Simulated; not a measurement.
Runs of the program on TaF3. Symmetry: Pm-3m, No. 221, cubic system. Conventional cell: a = 3.901 Å, b = 3.901 Å, c = 3.901 Å, α = 90.00°, β = 90.00°, γ = 90.00°. Around Ta (site symmetry m-3m) lie 6 F at 1.95 Å. Around F (site symmetry 4/mmm) lie 2 Ta at 1.95 Å.

```csv
task,level,spin,k mesh,cutoff (eV),points for each segment of the path,atoms under strain,gap on the mesh (eV),pressure (GPa)
band structure,PBEsol,"SOC, no magnetisation",7 × 7 × 7,420,14,-,none,(a)
elastic constants,PBEsol,off,6 × 6 × 6,420,-,relaxed,none,20.3
band structure,PBE,off,7 × 7 × 7,420,14,-,none,25.7
phonons,PBEsol,off,6 × 6 × 6,420,-,-,none,-
```

Alike in all rows: potentials or basis built-in PAW; cell as given; smearing fermi-dirac 0.05 eV.

Question: Fill in the values left out.

Answer: (a) 20.9.

Caveats: the PAW data sets come from PBE, with cores solved anew for the run's functional, which leaves a small shift of forces and pressure (some runs); the cell is more than 3 GPa from zero pressure, which shifts response properties (some runs); the elastic tensor has a negative eigenvalue, so either the cell is unstable as it stands or the mesh is too thin (some runs); so large a pressure means that the cell lies far from this level's equilibrium, or that cutoff or potentials fall short (some runs); spin-orbit coupling is left out, which moves the levels of the heavy elements (some runs).

A k mesh can miss the band edges, and rows without SOC leave out spin-orbit coupling on Ta.

A gap of «none» marks a metal or a gap under the smearing width.

Wall times: PBE band structure (4 atoms), 4.4 s; PBEsol elastic-constant run (4 atoms), 17 s; PBEsol phonon run, 30 s; PBEsol band structure with spin-orbit coupling (4 atoms), 53 s. They ran on 2 threads of Arm Neoverse N1. Launch command: `dft run input.yaml --threads 2 --pin off --max-ram 5632MiB --backend cpu --events-out ev --progress --plain --runs-dir out`. This isn't a like-for-like benchmark. The hosts were shared, so the times are rough. The program was a development build.
